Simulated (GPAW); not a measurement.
YSb:

```xyz
2
Lattice="0.0000 3.0950 3.0950 3.0950 0.0000 3.0950 3.0950 3.0950 0.0000" Properties=species:S:1:pos:R:3 pbc="T T T"
Sb    0.0000    0.0000    0.0000
Y     3.0950    3.0950    3.0950
```

Base run:

- Program: GPAW 26.7.0
- Functional: PBEsol
- Potentials or basis: PAW data sets generated in the run's folder for this functional
- Cutoff: 450 eV
- Basis: pw
- k mesh: 6 × 6 × 6
- Occupations: fermi-dirac, width 0.05 eV
- Spin: no spin polarisation

Its results: band gap on the k mesh none (metal or under the smearing width); pressure -3.2 GPa.

Problem. The run is repeated on the same cell with these changes: functional from PBEsol to LDA; potentials or basis from PAW data sets generated in the run's folder for this functional to the program's PAW data sets (release 1.2.1) made for this functional. What comes out?

Solution. Band gap on the k mesh none (metal or under the smearing width); pressure -5.0 GPa.

Caveats: the cutoff is short for stress and forces, so pressures can be off by a GPa or more.

Wall-clock times with 2 atoms in the input: LDA single point, 12 s on one thread of Intel Xeon Platinum 8259CL (Skylake/Cascade Lake); PBEsol single point, 17 s on one thread of Arm Neoverse V1. The times give a sense of scale, and aren't a controlled comparison. The hosts were shared, so the times are rough.
